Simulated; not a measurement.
The following input was run with an electronic-structure code.

```yaml
crystal:
  lattice:
    - [5.630100162, 0.0, 0.0]
    - [-2.815050081, 4.8758097662, 0.0]
    - [0.0, 0.0, 5.2294]
  atoms:
    - { symbol: Cs, position: [0.3333333333, 0.6666666667, 0.2683] }
    - { symbol: Cs, position: [0.6666666667, 0.3333333333, 0.7317] }
    - { symbol: Pt, position: [0.0, 0.0, 0.0] }
    - { symbol: C, position: [0.0, 0.0, 0.3795] }
    - { symbol: C, position: [0.0, 0.0, 0.6205] }
basis:
  ecutwfc: 420
kpoints:
  mp_grid: { grid: [6, 6, 6] }
hamiltonian:
  xc: pbe
scf:
  occupations: { method: gaussian, width: 0.02 }
output:
  forces: true
  stress: true
  eigenvalues: true
  populations: true
```

Run as
```bash
dft run input.yaml --threads 1 --pin off --max-ram 1331MiB --backend cpu --events-out ev --progress --plain --runs-dir out
```

Level of theory: DFT PBE, scalar-relativistic, plane waves, PAW.

From the run's log, abridged:

```
Pseudopotentials: kind: paw
Pseudopotential: Cs, paw, valence charge 9, recommended cutoff 420 eV (normal)
Pseudopotential: Pt, paw, valence charge 18, recommended cutoff 420 eV (normal)
Pseudopotential: C, paw, valence charge 4, recommended cutoff 420 eV (normal)
Functional definition: PBE
Crystal: 5 atoms, lattice volume = 143.554 Å³
Basis set: ecut = 420 eV, 2801 PW (Γ), exchange–correlation on 80×80×72 points (8 copies of the dense FFT grid, shifted against one another)
Bands: 27, of which v1, the nominal top of the filled ones, is band 22 counted from 1 (21 counted from 0)
Symmetry: 12 space group operations
Space group: P-3m1 (ITA 164), of the structure as read, at distance tolerance 5.2e-5 Å
k-points: 34 of 216
Initial density: superposition of atomic densities (neutral atoms: chi_scale 0, normalization atom), corrected by the library's trained network
Initial wavefunctions: pseudopotential atomic-orbital guess
Functional: x = pbe(κ = 0.804, μ = 0.21951497), c = pbe(β = 0.06672455)
SCF iter   1: F=—  HF=-24366.808887 eV  |F-HF|=—  |Δ(HF+E_count)|=         —  Δρ=2.13e-3  dr2=9.10e-3  ethr=1.77e-3  ⟨swp⟩=7.6  Hψ=4518  notcnv=0
SCF iter   2: F=—  HF=-24366.809537 eV  |F-HF|=—  |Δ(HF+E_count)|=   6.50e-4  Δρ=9.58e-4  dr2=7.37e-4  ethr=2.07e-5  ⟨swp⟩=2.1  Hψ=1835  notcnv=0  defer=34
SCF iter   3: F=—  HF=-24366.809957 eV  |F-HF|=—  |Δ(HF+E_count)|=   4.20e-4  Δρ=4.56e-4  dr2=1.86e-4  ethr=1.68e-6  ⟨swp⟩=2.0  Hψ=1406  notcnv=0  defer=34
SCF iter   4: F=—  HF=-24366.810230 eV  |F-HF|=—  |Δ(HF+E_count)|=   2.73e-4  Δρ=1.42e-4  dr2=1.96e-5  ethr=4.23e-7  ⟨swp⟩=2.0  Hψ=1497  notcnv=0  defer=34
SCF iter   5: F=—  HF=-24366.810227 eV  |F-HF|=—  |Δ(HF+E_count)|=   2.94e-6  Δρ=3.18e-5  dr2=1.64e-6  ethr=4.47e-8  ⟨swp⟩=2.0  Hψ=1434  notcnv=0  defer=34
SCF iter   6: F=—  HF=-24366.810230 eV  |F-HF|=—  |Δ(HF+E_count)|=   3.21e-6  Δρ=9.25e-6  dr2=1.89e-7  ethr=3.73e-9  ⟨swp⟩=2.0  Hψ=1430  notcnv=0  defer=34
SCF iter   7: F=-24366.810230 eV  HF=-24366.810230 eV  |F-HF|=1.43e-8  |Δ(HF+E_count)|=   1.27e-7  Δρ=2.01e-6  dr2=8.26e-9  ethr=2.27e-10  ⟨swp⟩=9.7  Hψ=4202  notcnv=0
SCF 1 converged in 7 iterations: F = -24366.810230 eV  dr2 = 8.26e-9
SCF converged after 7 iterations
Free energy (F): -24366.810230 eV
Harris-Foulkes:  -24366.810230 eV  (|F-HF|=1.43e-8)
Internal energy: -24366.810230 eV  (E = F + TS)
E sigma→0 (E₀):  -24366.810230 eV
Fermi energy:    7.620684 eV
--- Per-component energies (eV) ---
  E_band       = -467.440767
  E_kinetic    = 1101.299587
  E_local      = -4136.412821  (includes V_loc(G=0)·N_el)
  E_nonlocal   = 315.333488
  E_hartree    = 1635.972980
  E_xc         = -707.151041
  E_vxc        = -675.341239  (∫ρ·V_xc dr)
  E_paw        = -19785.949181  (= ΣΔE_a)
  E_vpaw       = -344.268285  (= ΣTr[D̂ρ^β])
  E_aug_tail   = 0.000210  (compensation charges beyond the density's cutoff)
  E_ewald      = -2789.903453
  E_smearing   =  0.000000  (= −TS)
--- Forces (eV/Å), atoms counted from 1 ---
  atom   1  Cs     0.00000000     0.00000000     0.02653730
  atom   2  Cs     0.00000000     0.00000000    -0.02653730
  atom   3  Pt     0.00000000     0.00000000     0.00000000
  atom   4  C      0.00000000     0.00000000    -0.79775215
  atom   5  C      0.00000000     0.00000000     0.79775215
--- Stress (GPa, compression-positive) ---
        1.143539       0.000000       0.000000
        0.000000       1.143539       0.000000
        0.000000       0.000000       2.100224
  P = ⅓ Tr σ = 1.4624 GPa (14.624 kbar)
--- Band table (eV; the first three rows and the last of 34) ---
  k-point 0: bands = ["-90.1428", "-44.7745", "-44.1999", "-44.1999", "-15.1447", "-14.9463", "-6.5740", "-2.3281", "-2.1663", "-2.1663", "-1.6867", "-1.6867", "-1.6253", "0.7219", "1.7609", "4.2046", "4.2046", "4.4901", "4.4901", "4.9797", "5.5788", "5.5788", "9.3409", "10.0667", "10.7779", "10.7779", "11.3792"]
  k-point 1: bands = ["-90.1428", "-44.7745", "-44.1999", "-44.1999", "-15.1320", "-14.9576", "-6.5273", "-2.3145", "-2.1337", "-2.1337", "-1.7172", "-1.7172", "-1.7084", "-0.0683", "2.7097", "3.6425", "3.6425", "5.0565", "5.2519", "5.2519", "5.5846", "5.5846", "9.6112", "9.9373", "9.9373", "10.3185", "11.5310"]
  k-point 2: bands = ["-90.1428", "-44.7745", "-44.1999", "-44.1999", "-15.0991", "-14.9876", "-6.4277", "-2.2576", "-2.0462", "-2.0462", "-1.9041", "-1.8005", "-1.8005", "-0.8644", "3.2128", "3.2128", "3.8816", "5.1912", "5.5737", "5.5737", "6.2571", "6.2571", "8.9119", "8.9119", "10.2786", "11.0580", "11.3877"]
  k-point 33: bands = ["-90.1428", "-44.7745", "-44.1999", "-44.1999", "-15.0362", "-15.0362", "-6.4341", "-2.4917", "-2.4917", "-2.2398", "-1.9058", "-1.5737", "-1.5737", "-0.7662", "3.1713", "3.1713", "4.5757", "5.3868", "5.5130", "5.5130", "6.8977", "6.8977", "8.7665", "8.7665", "11.1906", "11.1906", "11.5513"]
--- Löwdin populations: 5 sites ---
  site symbol q [e]
     0     Cs      8.2050
     1     Cs      8.2050
     2     Pt     18.1688
     3      C      4.5802
     4      C      4.5802
  spilling = 0.005929 (of n_electrons = 44.000000)
```

The run converged.

Spin–orbit coupling is left out, which can shift energies with elements as heavy as these.

Time and hardware: the PBE single point behind this (5 atoms in its input) took 11 s on one thread (processor not recorded). The program was a development build.
